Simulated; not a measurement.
**Structures of BP: which is lowest?**

Plane-wave DFT with scalar-relativistic PAW potentials, cutoff 500 eV, Γ-centred meshes chosen by cell and gap, Gaussian smearing with energies taken to zero width. Every cell was relaxed (cell and atoms) in a run of its own, within the symmetry of its start. Functional: r2SCAN.

Relaxed structures (starts from databases or built by putting these elements on another compound's sites):
A. Fmm2, 2 atoms in the computed cell, a = 3.205 Å, b = 7.973 Å, c = 5.546 Å; sites (symmetry × multiplicity) B mm2 × 4, P mm2 × 4; start: built
B. P6_3/mmc, 4 atoms in the computed cell, a = 3.204 Å, c = 8.445 Å; sites (symmetry × multiplicity) B -6m2 × 2, P -6m2 × 2; start: built
C. F-43m, 2 atoms in the computed cell, a = 4.537 Å; sites (symmetry × multiplicity) B -43m × 4, P -43m × 4; start: database

Rank them by energy. Could pressure change the order?

| structure | group | E − E(lowest) (meV/atom) | V (Å³/atom) | gap on mesh (eV) |
| --- | --- | --- | --- | --- |
| C | F-43m | 0.0 | 11.67 | 1.41 |
| A | Fmm2 | 397 | 17.72 | 0.84 |
| B | P6_3/mmc | 405 | 18.77 | 1.05 |

C is lowest, 397 meV/atom under A. The lowest is also the densest of these, so pressure wouldn't bring one of the others in at first order. Other structures may lie lower than all of these, and vibrations aren't counted.

Time and hardware: 3 timed runs behind this (r2SCAN cell relaxation; inputs of 2 to 4 atoms) needed 14 to 38 s of wall time each, on 1 to 2 threads of AMD EPYC 7571 or Arm Neoverse V1 (where recorded). Launch command of the longest: `dft run input.yaml --threads 1 --pin off --max-ram 1331MiB --backend cpu --events-out ev --progress --plain --runs-dir out`. Some hosts were shared with other jobs. The program was a development build.
